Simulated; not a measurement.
A first try at a relaxation of cell and ions of Al2Cu, space group P4/mmm, using the Python package of the program (0.2.0).

`al2cu_vcrelax.py`
```python
'''Relax cell and ions of Al2Cu.'''

import json

import dft as az
from ase import Atoms
from ase.io import write
from ase.neighborlist import neighbor_list
import numpy as np

SETTINGS = {
    'k_length': 22,
    'occupations': 'Gaussian',
    'cutoff_ev': 450,
    'force_tol': 0.03,
}

def edges_and_angles(cell):
    cell = np.asarray(cell)
    a, b, c = np.linalg.norm(cell, axis=1)
    cosines = cell[1] @ cell[2] / (b * c), cell[0] @ cell[2] / (a * c), cell[0] @ cell[1] / (a * b)
    return (a, b, c, *np.degrees(np.arccos(cosines)))

lattice = az.Lattice.of(
    (4.105182, 0.0, 0.0),
    (0.0, 4.105182, 0.0),
    (0.0, 0.0, 2.891313),
)
sites = [
    ('Al', (0.5, 0.0, 0.5)),
    ('Al', (0.0, 0.5, 0.5)),
    ('Cu', (0.0, 0.0, 0.0)),
]
xtal = az.Crystal(lattice=lattice)
for symbol, position in sites:
    xtal = xtal.atom(symbol, position)

# a pressure is positive in compression
model = (
    xtal.calculation()
    .kpoints(length=SETTINGS['k_length'])
    .occupations(SETTINGS['occupations'])
    .basis(SETTINGS['cutoff_ev'])
    .functional(az.Functional.LDA)
    .relax(force_tolerance=SETTINGS['force_tol'], max_steps=30, nsw=0.05, pressure=5, stress_tolerance=0.01)
    .density_of_states(energy_step=0.1)
)
res = model.run(threads=1, events_out='events.ndjson')
with open('events.ndjson') as stream:
    events = [json.loads(line) for line in stream]
steps = [e['data'] for e in events if e['event'] == 'relax_step']
r = res.report
for s in steps:
    flag = '' if s['accepted'] else '  (rejected)'
    print('step %2d  E = %.5f eV  largest force component = %.4f eV/A%s' % (s['step'], s['lagrangian_ev'], s['allowed_force_max_ev_ang'], flag))

first, last = steps[0], steps[-1]
symbols = [site.symbol for site in res.lattice.sites]
print(f'energy gained {first["lagrangian_ev"] - last["lagrangian_ev"]:.4f} eV in {len(steps) - 1} steps')
for label, vectors in (('before', first['cell_ang']), ('after', res.lattice.cell_ang)):
    print(label, 'a b c (A) {:.4f} {:.4f} {:.4f}  angles {:.2f} {:.2f} {:.2f}'.format(*edges_and_angles(vectors)), f' V = {abs(np.linalg.det(vectors)):.3f} A^3')
print('final stress xx yy zz (GPa, compression positive):', np.round(np.diag(r['stress_gpa']), 3) + 0.0)

relaxed = Atoms(symbols, positions=[site.position_ang for site in res.lattice.sites], cell=res.lattice.cell_ang, pbc=True)
write('relaxed.extxyz', relaxed, format='extxyz')

change = np.array(last['positions_ang']) @ np.linalg.inv(last['cell_ang']) - np.array(first['positions_ang']) @ np.linalg.inv(first['cell_ang'])
moved = np.linalg.norm(change @ np.array(last['cell_ang']), axis=1)
print('displacement within the cell, strain taken out (A):', ' '.join(f'{s}:{d:.3f}' for s, d in zip(symbols, moved)))

final = Atoms(symbols, positions=last['positions_ang'], cell=res.lattice.cell_ang, pbc=True)
i, j, d = neighbor_list('ijd', final, 4.5)
print('neighbours within 1.2 times the shortest distance of each atom (A)')
for atom in range(len(final)):
    near = [m for m in np.argsort(d) if i[m] == atom]
    shell = [m for m in near if d[m] < 1.2 * d[near[0]]]
    print(f'{symbols[atom]}{atom} ({len(shell)}):', ', '.join(f'{symbols[j[m]]} {d[m]:.3f}' for m in shell))

print('relaxed fractional positions')
for site in res.lattice.sites:
    print(f'  {site.symbol:2s}', ' '.join(f'{v % 1:8.5f}' for v in np.round(site.position_frac, 5)))

energy = r['free_energy_ev']
print('Al2Cu: {:.6f} eV = {:.6f} Ry = {:.6f} Ha'.format(energy, energy / 13.605693, energy / 27.211386))
print('Fermi level {:.4f} eV, {} k-points, {} symmetry operations'.format(r['fermi_energy_ev'], r['n_kpoints'], r['n_symmetry_ops']))

dos = res.density_of_states()
energy = np.asarray(dos.energies_ev) - dos.fermi_ev
states, count = np.asarray(dos.spin_summed_g_bin_mean_per_ev), np.asarray(dos.spin_summed_integrated)
g_fermi = float(np.interp(0.0, energy, states))
print(f'g(E_F) = {g_fermi:.3f} states/eV per cell')
# Sommerfeld coefficient of bare band electrons: pi^2 k_B^2 g / 3
gamma = np.pi ** 2 / 3 * 8.617333e-5 ** 2 * g_fermi * 96485.33e3 / len(res.lattice.sites)
print(f'bare Sommerfeld coefficient {gamma:.2f} mJ/(mol of atoms K^2)')
for low, high in ((-10, -6), (-6, -3), (-3, 0), (0, 3)):
    print(f'states between {low} and {high} eV: {np.interp(high, energy, count) - np.interp(low, energy, count):.3f}')

print(len(r['kpoints_frac']), 'irreducible k-points (fractions, weight)')
for k, weight in list(zip(r['kpoints_frac'], r['kweights']))[:12]:
    print('  {:8.4f} {:8.4f} {:8.4f}'.format(*k), f'{weight:10.6f}')
```

Output of `python al2cu_vcrelax.py`:
```text
Traceback (most recent call last):
  File "al2cu_vcrelax.py", line 45, in <module>
    .relax(force_tolerance=SETTINGS['force_tol'], max_steps=30, nsw=0.05, pressure=5, stress_tolerance=0.01)
     ~~~~~^^^^^^^^^^^^^^^^^^^^^^^^^^^^^^^^^^^^^^^^^^^^^^^^^^^^^^^^^^^^^^^^^^^^^^^^^^^^^^^^^^^^^^^^^^^^^^^^^^
TypeError: RelaxStep.relax() got an unexpected keyword argument 'nsw'
```

What is wrong, and how is it mended?

The fault: the step has no keyword nsw; its name for that setting is max_steps, and without it the default holds. The correction:

```diff
--- before
+++ after
@@ -44,3 +44,3 @@
     .functional(az.Functional.LDA)
-    .relax(force_tolerance=SETTINGS['force_tol'], max_steps=30, nsw=0.05, pressure=5, stress_tolerance=0.01)
+    .relax(force_tolerance=SETTINGS['force_tol'], max_steps=30, pressure=5, stress_tolerance=0.01)
     .density_of_states(energy_step=0.1)
```

The mended script runs so:

Output of `python al2cu_vcrelax.py`:
```text
step  1  E = -7581.53647 eV  largest force component = 0.0000 eV/A
step  2  E = -7581.62227 eV  largest force component = 0.0000 eV/A
step  3  E = -7581.58005 eV  largest force component = 0.0000 eV/A
step  4  E = -7581.59704 eV  largest force component = 0.0000 eV/A
step  5  E = -7581.59941 eV  largest force component = 0.0000 eV/A
step  6  E = -7581.59912 eV  largest force component = 0.0000 eV/A
step  7  E = -7581.59862 eV  largest force component = 0.0000 eV/A
step  8  E = -7581.59852 eV  largest force component = 0.0000 eV/A
step  9  E = -7581.59852 eV  largest force component = 0.0000 eV/A
energy gained 0.0621 eV in 8 steps
before a b c (A) 4.1052 4.1052 2.8913  angles 90.00 90.00 90.00  V = 48.726 A^3
after a b c (A) 4.0390 4.0390 2.7087  angles 90.00 90.00 90.00  V = 44.189 A^3
final stress xx yy zz (GPa, compression positive): [5. 5. 5.]
displacement within the cell, strain taken out (A): Al:0.000 Al:0.000 Cu:0.000
neighbours within 1.2 times the shortest distance of each atom (A)
Al0 (10): Cu 2.432, Cu 2.432, Cu 2.432, Cu 2.432, Al 2.709, Al 2.709, Al 2.856, Al 2.856, Al 2.856, Al 2.856
Al1 (10): Cu 2.432, Cu 2.432, Cu 2.432, Cu 2.432, Al 2.709, Al 2.709, Al 2.856, Al 2.856, Al 2.856, Al 2.856
Cu2 (10): Al 2.432, Al 2.432, Al 2.432, Al 2.432, Al 2.432, Al 2.432, Al 2.432, Al 2.432, Cu 2.709, Cu 2.709
relaxed fractional positions
  Al  0.50000  0.00000  0.50000
  Al  0.00000  0.50000  0.50000
  Cu  0.00000  0.00000  0.00000
Al2Cu: -7581.598516 eV = -557.237218 Ry = -278.618609 Ha
Fermi level 10.3984 eV, 30 k-points, 16 symmetry operations
g(E_F) = 0.799 states/eV per cell
bare Sommerfeld coefficient 0.63 mJ/(mol of atoms K^2)
states between -10 and -6 eV: 3.499
states between -6 and -3 eV: 10.239
states between -3 and 0 eV: 2.983
states between 0 and 3 eV: 3.316
30 irreducible k-points (fractions, weight)
    0.0000   0.0000   0.0000   0.005000
    0.0000   0.0000   0.1250   0.010000
    0.0000   0.0000   0.2500   0.010000
    0.0000   0.0000   0.3750   0.010000
    0.0000   0.0000  -0.5000   0.005000
    0.0000   0.2000   0.0000   0.020000
    0.0000   0.2000   0.1250   0.040000
    0.0000   0.2000   0.2500   0.040000
    0.0000   0.2000   0.3750   0.040000
    0.0000   0.2000  -0.5000   0.020000
    0.0000   0.4000   0.0000   0.020000
    0.0000   0.4000   0.1250   0.040000
```

File `relaxed.extxyz` afterwards:
```text
3
Lattice="4.0390077032133105 3.2469643006228853e-34 0.0 3.2469643006228853e-34 4.0390077032133105 0.0 0.0 0.0 2.7087034075688408" Properties=species:S:1:pos:R:3 pbc="T T T"
Al       2.01950385       0.00000000       1.35435170
Al       0.00000000       2.01950385       1.35435170
Cu      -0.00000000       0.00000000       0.00000000
```

Reading the output:
- Total energies depend on the potentials; only differences at equal settings carry meaning. A total without «per atom» is that of the cell as typed.
- Forces vanish by symmetry, so the ions can't move, and the end may be a saddle.
- Part of the cell is held or a pressure is applied, so the end point needn't be the zero-pressure lattice.
- At a fixed pressure a relaxation lowers the enthalpy F + PV, while F alone can rise.
- The mesh is modest for a metal, so energies can be off by several to tens of meV an atom and pressures by half a GPa or more; differences at equal mesh fare better.
- The zero of the levels is a convention of the potentials, so an absolute Fermi energy is no work function.
- Energies along a relaxation are free energies. Rows at an unchanged volume are solved on a plane-wave basis chosen afresh for that cell, so the energy jumps there and such rows are no steps of the walk.
- Symmetry holds the cell in this phase, whether or not it is the stable one at this pressure.
- The structure comes from a database of computed cells and needn't be a stable or known phase.
- The computed bands are complete only to about 2.8 eV above the Fermi level; beyond that the density of states is undercounted.
- It ran for 4.9 s on 1 thread of AMD EPYC 9R45 96-Core Processor (Zen 5), on a shared host, peak memory 0.47 GiB.

(Lines on the test bed's own set-up are left out of the output.)
